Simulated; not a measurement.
# CaGaSi: strain energy, fitted

CaGaSi, P-6m2, a = 4.149 Å, c = 4.365 Å. The structure is a Materials Project entry; whether it is the stable form wasn't checked. The program: PBE, PAW, 420 eV, Γ-centred 12×12×10 mesh on 3 atoms, Gaussian smearing 0.10 eV; no spin polarisation. Series: biaxial strain in the a-b plane, c and atoms relaxed; x is the strain in per cent. y is the free energy over the unstrained cell, V0 = 21.693 Å³/atom.

| x (%) | y (meV/atom) |
| --- | --- |
| -4.5 | ? |
| -3.0 | 25.32 |
| -1.5 | 6.14 |
| 0.0 | 0.00 |
| 1.5 | 5.36 |
| 3.0 | 20.34 |
| 4.5 | 43.70 |

Task: Fit y = c2 x² + c3 x³ to the other rows, turn c2 into a modulus, and predict the missing energy.

Result: Least squares on the rows shown. y = 2.5475 x² − 0.087472 x³. In eV per unit strain² c2 is 25.47; M is the biaxial modulus (E = M V0 ε²): 25.47 × 160.2 / (21.693) = 188 GPa. At x = -4.5 the fit asked for gives 59.56 meV/atom. The run gave 59.66 meV/atom, so the fit is 0.10 meV/atom too low, within the rms miss on the fitted rows (0.12 meV/atom).

Wall time of the runs with 3 atoms in the input, where recorded: PBE single point, 9.4 s; PBE cell relaxation (6 runs), 27 to 35 s each. They ran on one thread (processor not recorded). This isn't a like-for-like benchmark. The program was a development build.
